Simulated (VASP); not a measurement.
Write the native input for VASP 6.6.1 that does the following.

```
Task                    : density of states
Functional              : PBE
Potentials or basis     : VASP PAW PBE potentials, release 64 (Fe, Na_pv, O)
Cutoff                  : 520 eV
k mesh                  : 7 × 7 × 7
Occupations             : fermi-dirac, width 0.05 eV
Spin                    : collinear spin, ferromagnetic start
Starting moments        : [3.0, 0.0, 0.0, 0.0] μB
Hubbard terms           : Fe d U = 4 eV
k mesh for the DOS      : 11 × 11 × 11
Occupations for the DOS : tetrahedron
Further INCAR settings  : ALGO = Normal; EDIFF = 1e-06
```

Crystal: NaFeO2.

```
Fe Na O
1.0
     1.50900    0.87122    5.33705
    -1.50900    0.87122    5.33705
     0.00000   -1.74245    5.33705
Fe Na O
1 1 2
Direct
  0.50000 0.50000 0.50000
  0.00000 0.00000 0.00000
  0.23486 0.23486 0.23486
  0.76514 0.76514 0.76514
```

The cell is a database's computed one.

One way to write it, as run:

POSCAR

```
NaFeO2
1.0
    1.5090029946      0.8712232851      5.3370547170
   -1.5090029946      0.8712232851      5.3370547170
    0.0000000000     -1.7424465703      5.3370547170
Fe Na O
1 1 2
Direct
    0.5000000000      0.5000000000      0.5000000000
    0.0000000000      0.0000000000      0.0000000000
    0.2348611600      0.2348611600      0.2348611600
    0.7651388400      0.7651388400      0.7651388400
```

INCAR.step1

```
ALGO = Normal
EDIFF = 1E-6
ENCUT = 520
GGA = PE
ISIF = 2
ISMEAR = -1
ISPIN = 2
LASPH = T
LCHARG = T
LDAU = T
LDAUJ = 0 0 0
LDAUL = 2 -1 -1
LDAUPRINT = 1
LDAUTYPE = 2
LDAUU = 4 0 0
LMAXMIX = 4
LREAL = F
LWAVE = F
MAGMOM = 3 0 0 0
NELM = 100
PREC = Accurate
SIGMA = 0.05
```

KPOINTS.step1

```
k-points
0
Gamma
  7 7 7
```

INCAR.step2

```
ALGO = Normal
EDIFF = 1E-6
ENCUT = 520
GGA = PE
ICHARG = 11
ISIF = 2
ISMEAR = -5
ISPIN = 2
LASPH = T
LCHARG = F
LDAU = T
LDAUJ = 0 0 0
LDAUL = 2 -1 -1
LDAUPRINT = 1
LDAUTYPE = 2
LDAUU = 4 0 0
LMAXMIX = 4
LORBIT = 11
LREAL = F
LWAVE = F
MAGMOM = 3 0 0 0
NEDOS = 1001
NELM = 100
PREC = Accurate
SIGMA = 0.05
```

KPOINTS.step2

```
k-points
0
Gamma
  11 11 11
```

Potentials or basis: VASP PAW PBE potentials, release 64 (Fe, Na_pv, O).

Command:

```sh
$ cat potpaw_PBE.64/Fe/POTCAR potpaw_PBE.64/Na_pv/POTCAR potpaw_PBE.64/O/POTCAR > POTCAR
$ cp INCAR.step1 INCAR
$ cp KPOINTS.step1 KPOINTS
$ mpirun -np 1 vasp_std > vasp.out
$ cp INCAR.step2 INCAR
$ cp KPOINTS.step2 KPOINTS
$ mpirun -np 1 vasp_std > vasp.out
```

It gave:

The net moment is 5.00 μB per cell and the site moments are Fe +4.26; Na +0.01; O +0.30 μB. The valence electrons inside the program's atomic spheres are Fe 6.71; Na 6.08; O 5.02.

Caveat: a cell with one magnetic atom can't hold antiferromagnetic order, which such compounds often take.

Wall time 6.6 min on 1 thread of Intel(R) Xeon(R) 6975P-C (Granite Rapids), on a shared host, peak memory 0.43 GiB.
